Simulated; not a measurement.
Sc3InN:

```
In Sc N
1.0
     4.44820    0.00000    0.00000
     0.00000    4.44820    0.00000
     0.00000    0.00000    4.44820
In Sc N
1 3 1
Direct
  0.00000 0.00000 0.00000
  0.50000 0.00000 0.50000
  0.00000 0.50000 0.50000
  0.50000 0.50000 0.00000
  0.50000 0.50000 0.50000
```

| Property | Result |
| --- | --- |
| Program | unnamed code |
| Task | relaxation of cell and atoms |
| Functional | LDA |
| Potentials or basis | built-in PAW |
| Cutoff | 420 eV (not typed: the program's choice for these potentials) |
| k mesh | 5 × 5 × 5 |
| Occupations | fermi-dirac, width 0.05 eV |
| Spin | no spin polarisation |

At the start: volume 17.60 Å³/atom.

**Question.** How do energy, volume and symmetry change on relaxing?

**Answer.** It ends after 7 steps and the volume is 16.68 Å³/atom (-5.2 %); space group Pm-3m (No. 221, to 0.05 Å).

Step by step:
```tsv
step	energy change (eV)	largest force (eV/Å)	volume (Å³)
1	0.0000	0.0000	88.01
2	-0.0743	0.0000	81.36
3	-0.0931	0.0000	83.61
4	-0.0934	0.0000	83.44
5	-0.0903	0.0000	83.44
6	-0.0903	0.0000	83.40
7	-0.0903	0.0000	83.40
```

Final structure:
```
In Sc N
1.0
     4.36899    0.00000    0.00000
     0.00000    4.36899    0.00000
     0.00000    0.00000    4.36899
In Sc N
1 3 1
Direct
  0.00000 0.00000 0.00000
  0.50000 0.00000 0.50000
  0.00000 0.50000 0.50000
  0.50000 0.50000 0.00000
  0.50000 0.50000 0.50000
```

Caveat: the plane-wave basis is chosen anew once the cell has moved, so the energies of steps on either side of that aren't comparable; the PAW data sets come from PBE, with cores solved anew for the run's functional, which leaves a small shift of forces and pressure.

The LDA cell relaxation behind this (5 atoms in its input) took 7.6 s (wall time) on 2 threads of Arm Neoverse V1, with a peak memory of 0.37 GiB. The command was `dft run input.yaml --threads 2 --pin off --max-ram 5632MiB --backend cpu --events-out ev --progress --plain --runs-dir out`. The host was shared with other jobs. The program was a development build.
